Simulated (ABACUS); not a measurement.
# Ga (I4/mmm) in ABACUS: further runs

Runs on Ga. Level: PBE. Tasks: equation of state.

All numbers are computed with ABACUS 3.10.1; they aren't measurements. Logs are shortened: lines on timing, memory, paths and dates and some standing lists are left out, and cuts for length are marked.

## 1. Starting point

Symmetry: I4/mmm, No. 139, tetragonal system. The conventional cell has a = 2.769 Å, b = 2.769 Å, c = 4.622 Å, α = 90.00°, β = 90.00°, γ = 90.00°. Around Ga (site symmetry 4/mmm) lie 12 Ga at 2.77 to 3.03 Å.

This isn't the form of Ga at room conditions, which is orthorhombic.

## 2. Equation of state, PBE, 16.66 Å³/atom (volume scaled by 0.94)

File INPUT:

```
INPUT_PARAMETERS
suffix              Ga
calculation         scf
basis_type          lcao
pseudo_dir          ./
orbital_dir         ./
symmetry            1
dft_functional      pbe
ecutwfc             100
pseudo_rcut         10
nspin               1
nbands              11
ks_solver           genelpa
smearing_method     fd
smearing_sigma      0.00367493
scf_thr             1e-07
scf_nmax            100
mixing_type         broyden
mixing_beta         0.7
cal_force           1
cal_stress          1
out_mul             1
```

File STRU:

```
ATOMIC_SPECIES
Ga 69.7230 Ga.upf

NUMERICAL_ORBITAL
Ga_confined-atom_8au_3s3p3d1f.orb

LATTICE_CONSTANT
1.8897261246

LATTICE_VECTORS
-1.3561377546 1.3561377546 2.2640427644
1.3561377546 -1.3561377546 2.2640427644
1.3561377546 1.3561377546 -2.2640427644

ATOMIC_POSITIONS
Direct

Ga
0.0
1
0.0000000000 0.0000000000 0.0000000000 1 1 1
```

File KPT:

```
K_POINTS
0
Gamma
13 13 13 0 0 0
```

Potentials or basis: PseudoDojo NC SR 0.4.1 PBE standard, TZDP LCAO (the cutoffs set its grid).

Launch:

```bash
$ OMP_NUM_THREADS=1 mpirun -np 4 abacus > log
```

running log:

```text
ABACUS v3.10.1

               Atomic-orbital Based Ab-initio Computation at UStc

 ------------------------------------------------------------------------------------

 READING GENERAL INFORMATION
                           global_out_dir = OUT.Ga/
                           global_in_card = INPUT
                               pseudo_dir = ./
                              orbital_dir = ./
                                    DSIZE = 4
                                    GSIZE = 1

 READING UNITCELL INFORMATION
                                    ntype = 1
                  lattice constant (Bohr) = 1.88973
              lattice constant (Angstrom) = 1

 READING ATOM TYPE 1
                               atom label = Ga
                      L=0, number of zeta = 3
                      L=1, number of zeta = 3
                      L=2, number of zeta = 3
                      L=3, number of zeta = 1
             number of atom for this type = 1

                        TOTAL ATOM NUMBER = 1
DIRECT COORDINATES
    atom                   x                   y                   z     mag                  vx                  vy                  vz
taud_Ga1            0.0000000000        0.0000000000        0.0000000000  0.0000        0.0000000000        0.0000000000        0.0000000000

                          Volume (Bohr^3) = 112.395
                             Volume (A^3) = 16.6553

 Lattice vectors: (Cartesian coordinate: in unit of a_0)
             -1.35614            +1.35614            +2.26404
             +1.35614            -1.35614            +2.26404
             +1.35614            +1.35614            -2.26404
 Reciprocal vectors: (Cartesian coordinate: in unit of 2 pi/a_0)
                   +0           +0.368694           +0.220844
            +0.368694                  +0           +0.220844
            +0.368694           +0.368694                  +0
 The esolver type has been set to : ksdft_lcao

                PAO radial cut off (Bohr) = 10

 Read in pseudopotential file is Ga.upf
                     pseudopotential type = NC
          exchange-correlation functional = PBE
                 nonlocal core correction = 1
                        valence electrons = 13
                                     lmax = 2
                           number of zeta = 3
                     number of projectors = 6
                           L of projector = 0
                           L of projector = 0
                           L of projector = 1
                           L of projector = 1
                           L of projector = 2
                           L of projector = 2
     initial pseudo atomic orbital number = 9

 SETUP THE ELECTRONS NUMBER
            electron number of element Ga = 13
      total electron number of element Ga = 13
            AUTOSET number of electrons:  = 13
                           occupied bands = 7
                                   NLOCAL = 34
                                   NBANDS = 11
                                   NBANDS = 11
                                   NLOCAL = 34

%%%%%%%%%%%%%%%%%%%%%%%%%%%%%%%%%%%%%%%%%%%%%%%%%%%%%%%%%%%%%%%%%%%%%%%%%%%%%%%%%%%%%%%%%%%%%%%%%%%%%%%%%%
 Warning: the number of valence electrons in pseudopotential > 3 for Ga: [Ar] 3d10 4s2 4p1
 Pseudopotentials with additional electrons can yield (more) accurate outcomes, but may be less efficient.
 If you're confident that your chosen pseudopotential is appropriate, you can safely ignore this warning.
%%%%%%%%%%%%%%%%%%%%%%%%%%%%%%%%%%%%%%%%%%%%%%%%%%%%%%%%%%%%%%%%%%%%%%%%%%%%%%%%%%%%%%%%%%%%%%%%%%%%%%%%%%

 SETUP THE PLANE WAVE BASIS
 energy cutoff for charge/potential (unit:Ry) = 400
            fft grid for charge/potential = [ 36, 36, 36 ]
                        fft grid division = [ 3, 3, 3 ]
        big fft grid for charge/potential = [ 12, 12, 12 ]
                                     nbxx = 432
                                     nrxx = 11664

 SETUP PLANE WAVES FOR CHARGE/POTENTIAL
                    number of plane waves = 15239
                         number of sticks = 985

 PARALLEL PW FOR CHARGE/POTENTIAL
     PROC   COLUMNS(POT)             PW
        1            246           3810
        2            247           3810
        3            246           3809
        4            246           3810
 --------------- sum -------------------
        4            985          15239
[... 49 lines left out ...]
                                    ibrav = 6
                       right hand lattice = 1
(for k-lattice: )
                             BRAVAIS TYPE = 6
                     BRAVAIS LATTICE NAME = 06. Tetrogonal I (body-centered)
                                    ibrav = 6
                       right hand lattice = 1
                        ROTATION MATRICES = 16
                               nkstot_ibz = 196
K-POINTS REDUCTION ACCORDING TO SYMMETRY
     IBZ    DIRECT_X    DIRECT_Y    DIRECT_Z  WEIGHT  ibz2bz
       1  0.00000000  0.00000000  0.00000000  0.0005       0
       2 -0.07692308  0.00000000  0.07692308  0.0036       1
       3 -0.15384615  0.00000000  0.15384615  0.0036       2
       4 -0.23076923  0.00000000  0.23076923  0.0036       3
       5 -0.30769231  0.00000000  0.30769231  0.0036       4
       6 -0.38461538  0.00000000  0.38461538  0.0036       5
[... 22 lines left out ...]
      29 -0.15384615  0.15384615  0.00000000  0.0018      37
      30 -0.23076923 -0.23076923  0.46153846  0.0036      42
[... 166 further k points ...]

                               nkstot now = 196
[... K-POINTS DIRECT COORDINATES: 196 rows ...]

           k-point number in this process = 196
       minimum distributed K point number = 196
[... stars of the k points ...]

[... K-POINTS CARTESIAN COORDINATES: 196 rows ...]

[... K-POINTS DIRECT COORDINATES: 196 rows ...]

 SETUP PLANE WAVES FOR WAVE FUNCTIONS
     energy cutoff for wavefunc (unit:Ry) = 100
              fft grid for wave functions = [ 36, 36, 36 ]
                    number of plane waves = 3103
                         number of sticks = 339

 PARALLEL PW FOR WAVE FUNCTIONS
     PROC   COLUMNS(POT)             PW
        1             84            775
        2             85            776
        3             85            776
        4             85            776
 --------------- sum -------------------
        4            339           3103

 SET NONLOCAL PSEUDOPOTENTIAL PROJECTORS
 max number of nonlocal projetors among all species is 6

 -------------------------------------------
 SELF-CONSISTENT
 -------------------------------------------

 SETUP SEARCHING RADIUS FOR PROGRAM TO SEARCH ADJACENT ATOMS
                  longest orb rcut (Bohr) = 8
   longest nonlocal projector rcut (Bohr) = 1.94
                     search radius (Bohr) = 19.9
              searching radius is (Bohr)) = 19.9
         searching radius unit is (Bohr)) = 1.89
                         PeriodicBoundary = 1
                        Radius(unit:lat0) = 10.5
                                   glayer = [ 6, 6, 7 ]
                             glayer_minus = [ 5, 5, 6 ]

Find the coordinate range of the input atom(unit:lat0).
                                  min_tau = [ -21.7, -21.7, -36.2 ]
                                  max_tau = [ 21.7, 21.7, 36.2 ]
                                BoxNumber = [ 11, 11, 13 ]

 SETUP EXTENDED REAL SPACE GRID FOR GRID INTEGRATION
                          real space grid = [ 36, 36, 36 ]
                 big cell numbers in grid = [ 12, 12, 12 ]
             meshcell numbers in big cell = [ 3, 3, 3 ]
                        extended fft grid = [ 22, 22, 27 ]
                dimension of extened grid = [ 57, 57, 67 ]
                            UnitCellTotal = 175
              Atom number in sub-FFT-grid = 1
    Local orbitals number in sub-FFT-grid = 34
                                ParaV.nnr = 58089
                                 init_chg = atomic

 LCAO ALGORITHM --------------- ION=   1  ELEC=   1--------------------------------

 Density error is 0.0221527053958
----------------------------------------------------------
     Energy           Rydberg                 eV
----------------------------------------------------------
 E_KohnSham     -152.9374659944      -2080.8209752048
 E_Harris       -153.7727472155      -2092.1855592450
 E_Fermi        0.9475892827         12.8926136080
----------------------------------------------------------
[... 58 lines left out ...]
 Density error is 6.14635561778e-08
----------------------------------------------------------
     Energy           Rydberg                 eV
----------------------------------------------------------
 E_KohnSham     -152.9389692188      -2080.8414276227
 E_KS(sigma->0) -152.9388670414      -2080.8400374271
 E_Harris       -152.9389685875      -2080.8414190336
 E_band         0.1740319465         2.3678261071
 E_one_elec     -47.1625839012       -641.6798734590
 E_Hartree      37.1766506692        505.8142816565
 E_xc           -41.9031661792       -570.1218242777
 E_Ewald        -101.0496654528      -1374.8512311513
 E_entropy(-TS) -0.0002043549        -0.0027803911
 E_descf        0.0000000000         0.0000000000
 E_exx          0.0000000000         0.0000000000
 E_Fermi        0.9389205335         12.7746692250
----------------------------------------------------------

 charge density convergence is achieved
 final etot is -2080.8414276 eV
 EFERMI = 12.774669225 eV

 STATE ENERGY(eV) AND OCCUPATIONS    NSPIN == 1
 1/196 kpoint (Cartesian) = 0.0000 0.0000 0.0000 (480 pws)
       1       -2.41888    0.000910332
       2       -2.21590    0.000910332
       3       -2.18019    0.000910332
       4       -2.18019    0.000910332
       5       -2.00550    0.000910332
       6       0.757841    0.000910332
       7        26.3122        0.00000
       8        26.5688        0.00000
       9        26.5688        0.00000
      10        29.5720        0.00000
      11        30.5122        0.00000
[... 53 lines left out ...]
 6/196 kpoint (Cartesian) = 0.14181 0.0000 -0.084940 (482 pws)
       1       -2.37469     0.00728266
       2       -2.33834     0.00728266
       3       -2.16067     0.00728266
       4       -2.00786     0.00728266
       5       -1.97494     0.00728266
       6        5.07096     0.00728266
       7        11.7791     0.00728266
       8        21.5546    3.99014e-79
       9        25.3865        0.00000
      10        25.9254        0.00000
      11        30.1083        0.00000

[... levels at 190 further k points ...]

 correction force for each atom along direction 1 is 7.93774e-16
 correction force for each atom along direction 2 is 1.93819e-14
 correction force for each atom along direction 3 is -2.21765e-14
------------------------------------------------------------------------------------------
 TOTAL-FORCE (eV/Angstrom)
------------------------------------------------------------------------------------------
                       Ga1         0.0000000000         0.0000000000         0.0000000000
------------------------------------------------------------------------------------------

----------------------------------------------------------------
 TOTAL-STRESS (KBAR)
----------------------------------------------------------------
        93.7353125362        -0.0000000000         0.0000000000
        -0.0000000000        93.7353125362         0.0000000000
         0.0000000000         0.0000000000        77.6001528319
----------------------------------------------------------------
 TOTAL-PRESSURE: 88.356926 KBAR

 --------------------------------------------
 !FINAL_ETOT_IS -2080.8414276226690163 eV
 --------------------------------------------
```

Wall time 9.6 s (4 MPI ranks of AMD EPYC 7B13 (Zen 3), shared host); peak memory 0.44 GiB.

What came out:

```
Free energy            : -2080.8414 eV
Pressure               : 8.8 GPa
Band gap on the k mesh : none (metal or under the smearing width)
```

Caveat: the atomic orbitals were generated for these runs and aren't a published set; the basis of atomic orbitals isn't converged, which shifts pressures, moduli and gaps.

## 3. Equation of state, PBE, 17.01 Å³/atom (volume scaled by 0.96)

INPUT is that of step 2.

File STRU:

```
ATOMIC_SPECIES
Ga 69.7230 Ga.upf

NUMERICAL_ORBITAL
Ga_confined-atom_8au_3s3p3d1f.orb

LATTICE_CONSTANT
1.8897261246

LATTICE_VECTORS
-1.3656883352 1.3656883352 2.2799872528
1.3656883352 -1.3656883352 2.2799872528
1.3656883352 1.3656883352 -2.2799872528

ATOMIC_POSITIONS
Direct

Ga
0.0
1
0.0000000000 0.0000000000 0.0000000000 1 1 1
```

KPT is that of step 2.

Potentials or basis: PseudoDojo NC SR 0.4.1 PBE standard, TZDP LCAO (the cutoffs set its grid).

Launch:

```bash
$ OMP_NUM_THREADS=1 mpirun -np 4 abacus > log
```

It took 9 s on 4 MPI ranks of AMD EPYC 7B13 (Zen 3), shared host; peak memory 0.44 GiB.

It converged, with:

| Item | Value |
| --- | --- |
| Free energy | -2080.8589 eV |
| Pressure | 7.0 GPa |
| Band gap on the k mesh | none (metal or under the smearing width) |

Caveat: the atomic orbitals were generated for these runs and aren't a published set; the basis of atomic orbitals isn't converged, which shifts pressures, moduli and gaps.

## 4. Equation of state, PBE, 17.36 Å³/atom (volume scaled by 0.98)

INPUT is that of step 3.

File STRU:

```
ATOMIC_SPECIES
Ga 69.7230 Ga.upf

NUMERICAL_ORBITAL
Ga_confined-atom_8au_3s3p3d1f.orb

LATTICE_CONSTANT
1.8897261246

LATTICE_VECTORS
-1.3751071731 1.3751071731 2.2957117997
1.3751071731 -1.3751071731 2.2957117997
1.3751071731 1.3751071731 -2.2957117997

ATOMIC_POSITIONS
Direct

Ga
0.0
1
0.0000000000 0.0000000000 0.0000000000 1 1 1
```

KPT is that of step 3.

Launch:

```bash
$ OMP_NUM_THREADS=1 mpirun -np 4 abacus > log
```

It took 11 s on 4 MPI ranks of AMD EPYC 7B13 (Zen 3), shared host; peak memory 0.48 GiB.

The run converged. Its results:

```yaml
Free_energy: -2080.8724 eV
Pressure: 5.3 GPa
Band_gap_on_the_k_mesh: none (metal or under the smearing width)
```

Caveat: the atomic orbitals were generated for these runs and aren't a published set; the basis of atomic orbitals isn't converged, which shifts pressures, moduli and gaps.

## 5. Equation of state, PBE, 17.72 Å³/atom

INPUT is that of step 4.

File STRU:

```
ATOMIC_SPECIES
Ga 69.7230 Ga.upf

NUMERICAL_ORBITAL
Ga_confined-atom_8au_3s3p3d1f.orb

LATTICE_CONSTANT
1.8897261246

LATTICE_VECTORS
-1.3843987196 1.3843987196 2.3112238365
1.3843987196 -1.3843987196 2.3112238365
1.3843987196 1.3843987196 -2.3112238365

ATOMIC_POSITIONS
Direct

Ga
0.0
1
0.0000000000 0.0000000000 0.0000000000 1 1 1
```

KPT is that of step 4.

Launch:

```bash
$ OMP_NUM_THREADS=1 mpirun -np 4 abacus > log
```

Run time: 11 s. Hardware: 4 MPI ranks of AMD EPYC 7B13 (Zen 3), shared host; peak memory 0.48 GiB.

It converged, with:

```
Free energy            : -2080.8824 eV
Pressure               : 3.8 GPa
Band gap on the k mesh : none (metal or under the smearing width)
```

Caveat: the atomic orbitals were generated for these runs and aren't a published set; the basis of atomic orbitals isn't converged, which shifts pressures, moduli and gaps.

## 6. Equation of state, PBE, 18.07 Å³/atom (volume scaled by 1.02)

INPUT is that of step 5.

File STRU:

```
ATOMIC_SPECIES
Ga 69.7230 Ga.upf

NUMERICAL_ORBITAL
Ga_confined-atom_8au_3s3p3d1f.orb

LATTICE_CONSTANT
1.8897261246

LATTICE_VECTORS
-1.3935671902 1.3935671902 2.3265304007
1.3935671902 -1.3935671902 2.3265304007
1.3935671902 1.3935671902 -2.3265304007

ATOMIC_POSITIONS
Direct

Ga
0.0
1
0.0000000000 0.0000000000 0.0000000000 1 1 1
```

KPT is that of step 5.

Potentials or basis: PseudoDojo NC SR 0.4.1 PBE standard, TZDP LCAO (the cutoffs set its grid).

Launch:

```bash
$ OMP_NUM_THREADS=1 mpirun -np 4 abacus > log
```

Run time: 11 s. Hardware: 4 MPI ranks of AMD EPYC 7B13 (Zen 3), shared host; peak memory 0.48 GiB.

It converged, with:

| Property | Result |
| --- | --- |
| Free energy | -2080.8894 eV |
| Pressure | 2.5 GPa |
| Band gap on the k mesh | none (metal or under the smearing width) |

Caveat: the atomic orbitals were generated for these runs and aren't a published set; the basis of atomic orbitals isn't converged, which shifts pressures, moduli and gaps.

## 7. Equation of state, PBE, 18.43 Å³/atom (volume scaled by 1.04)

INPUT is that of step 6.

File STRU:

```
ATOMIC_SPECIES
Ga 69.7230 Ga.upf

NUMERICAL_ORBITAL
Ga_confined-atom_8au_3s3p3d1f.orb

LATTICE_CONSTANT
1.8897261246

LATTICE_VECTORS
-1.4026165814 1.4026165814 2.3416381643
1.4026165814 -1.4026165814 2.3416381643
1.4026165814 1.4026165814 -2.3416381643

ATOMIC_POSITIONS
Direct

Ga
0.0
1
0.0000000000 0.0000000000 0.0000000000 1 1 1
```

KPT is that of step 6.

Launch:

```bash
$ OMP_NUM_THREADS=1 mpirun -np 4 abacus > log
```

Wall time 11 s (4 MPI ranks of AMD EPYC 7B13 (Zen 3), shared host); peak memory 0.48 GiB.

It converged, with:

| Quantity | Value |
| --- | --- |
| Free energy | -2080.8936 eV |
| Pressure | 1.4 GPa |
| Band gap on the k mesh | none (metal or under the smearing width) |

Caveat: the atomic orbitals were generated for these runs and aren't a published set; the basis of atomic orbitals isn't converged, which shifts pressures, moduli and gaps.

## 8. Equation of state, PBE, 18.78 Å³/atom (volume scaled by 1.06)

INPUT is that of step 7.

File STRU:

```
ATOMIC_SPECIES
Ga 69.7230 Ga.upf

NUMERICAL_ORBITAL
Ga_confined-atom_8au_3s3p3d1f.orb

LATTICE_CONSTANT
1.8897261246

LATTICE_VECTORS
-1.4115506858 1.4115506858 2.3565534592
1.4115506858 -1.4115506858 2.3565534592
1.4115506858 1.4115506858 -2.3565534592

ATOMIC_POSITIONS
Direct

Ga
0.0
1
0.0000000000 0.0000000000 0.0000000000 1 1 1
```

KPT is that of step 7.

Launch:

```bash
$ OMP_NUM_THREADS=1 mpirun -np 4 abacus > log
```

Run time: 11 s. Hardware: 4 MPI ranks of AMD EPYC 7B13 (Zen 3), shared host; peak memory 0.48 GiB.

The run converged. Its results:

| Quantity | Value |
| --- | --- |
| Free energy | -2080.8955 eV |
| Pressure | 0.4 GPa |
| Band gap on the k mesh | none (metal or under the smearing width) |

Caveat: the atomic orbitals were generated for these runs and aren't a published set; the basis of atomic orbitals isn't converged, which shifts pressures, moduli and gaps.

## 9. Equation of state, PBE

Potentials or basis: PseudoDojo NC SR 0.4.1 PBE standard, TZDP LCAO (the cutoffs set its grid).

This step only gathers the single runs of the series.

Results:

```yaml
Equilibrium_volume: "18.92 Å³/atom (rough: see the caveat)"
Bulk_modulus_at_fixed_shape_and_positions: 48 GPa (rough)
```

Energy against volume, from the lowest point:
```
volume (Å³/atom)  energy (meV/atom)
          16.655              54.11
          17.010              36.68
          17.364              23.17
          17.718              13.13
          18.073               6.14
          18.427               1.97
          18.781               0.00
```

Caveat: the atomic orbitals were generated for these runs and aren't a published set; the minimum lies near or beyond the end of the volumes run; the cell was scaled at fixed shape and fractional positions, which overstates the stiffness of a crystal with free parameters, most of all of layers and chains; the basis of atomic orbitals isn't converged, which shifts pressures, moduli and gaps.
